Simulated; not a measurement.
Here is a calculation.

File input.yaml:

```yaml
crystal:
  lattice:
    - [2.34465, -1.7134, 0.0]
    - [2.34465, 1.7134, 0.0]
    - [-0.8605543552, 0.0, 5.0594363927]
  atoms:
    - { symbol: Cu, position: [0.4968, 0.0032, 0.5] }
    - { symbol: Cu, position: [0.0032, 0.4968, 0.0] }
    - { symbol: O, position: [0.4056, 0.5714, 0.7537] }
    - { symbol: O, position: [0.5714, 0.4056, 0.2537] }
kpoints:
  mp_grid: { grid: [10, 10, 5] }
scf:
  occupations: { method: fermi_dirac, width: 0.05 }
hamiltonian:
  xc: pbe
  pseudopotentials: { kind: all_electron, lapw: { basis_error: 0.002 } }
output: {}
phonons:
  method: fd
  supercell: [1, 1, 1]
```

Potentials or basis: all-electron LAPW, scalar-relativistic.

Run with:

```console
$ dft run input.yaml --threads 2 --pin off --max-ram 6144MiB --backend cpu --events-out ev --progress --plain --runs-dir out
```

(1) Predict the highest phonon frequency at Γ.

(2) Estimate the largest force.

(3) What does it give for the band gap on the k mesh?

## Answers

(1) 508 cm⁻¹.

(2) 0.760 eV/Å.

(3) none (metal or under the smearing width).

Caveat: a metal's response needs a denser mesh; the run has no spin polarisation; semilocal functionals often make such compounds metallic where correlation or magnetic order opens a gap, which also shifts bond lengths.

The PBE phonon run behind this took 24 min (wall time) on 2 threads of Arm Neoverse V2, with a peak memory of 1.2 GiB. The host was shared, and the program was a development build.
